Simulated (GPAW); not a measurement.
Runs of GPAW 26.7.0 on SiO2. The structure is hexagonal, space group P6_222 (No. 180). Conventional cell: a = 5.061 Å, b = 5.061 Å, c = 5.541 Å, α = 90.00°, β = 90.00°, γ = 120.00°. Si (site symmetry 222) is surrounded by 4 O at 1.61 Å. O (site symmetry 2) is surrounded by 2 Si at 1.61 Å. The cell comes from a database or a generator and needn't be the stable form of this composition.

```csv
task,level,potentials or basis,smearing,elements,eta,maxiter,response k mesh,gauge,gap on the mesh (eV)
second-harmonic response,PBEsol,"PAW data sets generated in the run's folder for this functional, pw",fermi-dirac 0.001 eV,2,0.05 eV,150,4 × 4 × 4,lg,(a)
second-harmonic response,RPBE,"the program's PAW data sets (release 1.2.1) made for this functional, pw",fermi-dirac 0.001 eV,2,0.05 eV,150,4 × 4 × 4,lg,(b)
single point,LDA,"the program's PAW data sets (release 1.2.1) made for this functional, pw",fermi-dirac 0.05 eV,-,-,120,-,-,5.49
second-harmonic response,PBE,"GPAW PAW data sets (gpaw-data 1.2.1), pw",fermi-dirac 0.001 eV,2,0.05 eV,150,4 × 4 × 4,lg,5.75
second-harmonic response,AM05,"PAW data sets generated in the run's folder for this functional, pw",fermi-dirac 0.001 eV,2,0.05 eV,150,4 × 4 × 4,lg,5.85
```

Alike in all rows: no spin polarisation; cell as given; k mesh 4 × 4 × 3; cutoff (eV) 650.

Problem. Estimate the missing entries.

Solution. (a) 5.66; (b) 5.99.

Caveats: independent particles: no local fields, no excitons, no shift of the gap (some runs); the long-wavelength limit can be off by a per cent or two (some runs); an odd mesh through Γ misses points on the zone boundary, where band edges often lie (some runs).

Cost: 5 timed runs behind this (inputs of 9 atoms) took 49 s to 18 min of wall time each (median 18 min), on one thread of Arm Neoverse V1 or Arm Neoverse V2. Of these: LDA single point, 49 s. The hosts were shared, so the times are rough.
